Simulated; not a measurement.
Input, command and steps of a relaxation.

```yaml
crystal:
  lattice:
    - [-2.505, 2.505, 8.84]
    - [2.505, -2.505, 8.84]
    - [2.505, 2.505, -8.84]
  atoms:
    - { symbol: Sr, position: [0.5, 0.0, 0.5] }
    - { symbol: Sr, position: [0.0, 0.5, 0.5] }
    - { symbol: Sr, position: [0.329, 0.329, 0.0] }
    - { symbol: Sr, position: [0.671, 0.671, 0.0] }
    - { symbol: Bi, position: [0.138, 0.138, 0.0] }
    - { symbol: Bi, position: [0.862, 0.862, 0.0] }
basis:
  ecutwfc: 420
kpoints:
  mp_grid: { grid: [10, 10, 10] }
hamiltonian:
  xc: pbe
scf:
  occupations: { method: gaussian, width: 0.1 }
output:
  forces: true
  stress: true
  eigenvalues: true
relax:
  adjacent_minimum: "off"
  f_tol: 0.005
  max_steps: 80
  cell: { stress_tol: 0.05 }
```

```bash
dft run input.yaml --threads 1 --pin off --max-ram 2560MiB --backend cpu --events-out ev --progress --plain --runs-dir out
```

Method: DFT PBE, scalar-relativistic, plane waves, PAW.

Of 6 frames 6 are shown, positions in Å and forces in eV/Å; the SCF threshold varies from step to step. Steps run on the plane waves of an earlier cell, with a Pulay correction in the pressure. The basis is chosen afresh for the last frame, the zero of the energies, and at times for earlier ones too; energy and pressure step there, also at an unchanged geometry.

```xyz
6
Lattice="-2.5050 2.5050 8.8400 2.5050 -2.5050 8.8400 2.5050 2.5050 -8.8400" Properties=species:S:1:pos:R:3:forces:R:3 pbc="T T T" step=1 free_energy_over_end_meV_per_atom=26.71 pressure_GPa=2.26
Sr    0.0000    2.5050    0.0000    0.0000    0.0000    0.0000
Sr    2.5050    0.0000    0.0000    0.0000    0.0000    0.0000
Sr    0.0000    0.0000    5.8167    0.0000    0.0000   -0.3782
Sr    0.0000    0.0000   11.8633    0.0000    0.0000    0.3782
Bi    0.0000    0.0000    2.4398    0.0000    0.0000   -0.0701
Bi    0.0000    0.0000   15.2402    0.0000    0.0000    0.0701
6
Lattice="-2.5496 2.5496 9.0556 2.5496 -2.5496 9.0556 2.5496 2.5496 -9.0556" Properties=species:S:1:pos:R:3:forces:R:3 pbc="T T T" step=2 free_energy_over_end_meV_per_atom=1.31 pressure_GPa=0.45
Sr    0.0000    2.5496    0.0000    0.0000    0.0000    0.0000
Sr    2.5496    0.0000    0.0000    0.0000    0.0000    0.0000
Sr    0.0000    0.0000    5.8567    0.0000    0.0000   -0.0326
Sr    0.0000    0.0000   12.2545    0.0000    0.0000    0.0326
Bi    0.0000    0.0000    2.4493    0.0000    0.0000    0.0387
Bi    0.0000    0.0000   15.6620    0.0000    0.0000   -0.0387
6
Lattice="-2.5689 2.5689 9.0797 2.5689 -2.5689 9.0797 2.5689 2.5689 -9.0797" Properties=species:S:1:pos:R:3:forces:R:3 pbc="T T T" step=3 free_energy_over_end_meV_per_atom=0.28 pressure_GPa=-0.01
Sr    0.0000    2.5689    0.0000    0.0000    0.0000    0.0000
Sr    2.5689    0.0000    0.0000    0.0000    0.0000    0.0000
Sr    0.0000    0.0000    5.8717    0.0000    0.0000   -0.0188
Sr    0.0000    0.0000   12.2876    0.0000    0.0000    0.0188
Bi    0.0000    0.0000    2.4686    0.0000    0.0000   -0.0407
Bi    0.0000    0.0000   15.6907    0.0000    0.0000    0.0407
6
Lattice="-2.5718 2.5718 9.0695 2.5718 -2.5718 9.0695 2.5718 2.5718 -9.0695" Properties=species:S:1:pos:R:3:forces:R:3 pbc="T T T" step=4 free_energy_over_end_meV_per_atom=0.18 pressure_GPa=-0.01
Sr    0.0000    2.5718    0.0000    0.0000    0.0000    0.0000
Sr    2.5718    0.0000    0.0000    0.0000    0.0000    0.0000
Sr    0.0000    0.0000    5.8572    0.0000    0.0000    0.0006
Sr    0.0000    0.0000   12.2818    0.0000    0.0000   -0.0006
Bi    0.0000    0.0000    2.4537    0.0000    0.0000    0.0092
Bi    0.0000    0.0000   15.6853    0.0000    0.0000   -0.0092
6
Lattice="-2.5715 2.5715 9.0670 2.5715 -2.5715 9.0670 2.5715 2.5715 -9.0670" Properties=species:S:1:pos:R:3:forces:R:3 pbc="T T T" step=5 free_energy_over_end_meV_per_atom=0.17 pressure_GPa=0.00
Sr    0.0000    2.5715    0.0000    0.0000    0.0000    0.0000
Sr    2.5715    0.0000    0.0000    0.0000    0.0000    0.0000
Sr    0.0000    0.0000    5.8560    0.0000    0.0000    0.0009
Sr    0.0000    0.0000   12.2779    0.0000    0.0000   -0.0009
Bi    0.0000    0.0000    2.4550    0.0000    0.0000   -0.0002
Bi    0.0000    0.0000   15.6789    0.0000    0.0000    0.0002
6
Lattice="-2.5715 2.5715 9.0670 2.5715 -2.5715 9.0670 2.5715 2.5715 -9.0670" Properties=species:S:1:pos:R:3:forces:R:3 pbc="T T T" step=6 free_energy_over_end_meV_per_atom=0.00 pressure_GPa=0.00
Sr    0.0000    2.5715    0.0000    0.0000    0.0000    0.0000
Sr    2.5715    0.0000    0.0000    0.0000    0.0000    0.0000
Sr    0.0000    0.0000    5.8560    0.0000    0.0000    0.0009
Sr    0.0000    0.0000   12.2779    0.0000    0.0000   -0.0009
Bi    0.0000    0.0000    2.4550    0.0000    0.0000   -0.0002
Bi    0.0000    0.0000   15.6789    0.0000    0.0000    0.0002
```

It took 6.8 min on 1 thread of Arm Neoverse V1 (shared host), peak memory 0.91 GiB.

Spin–orbit coupling is left out, which can shift energies with elements as heavy as these.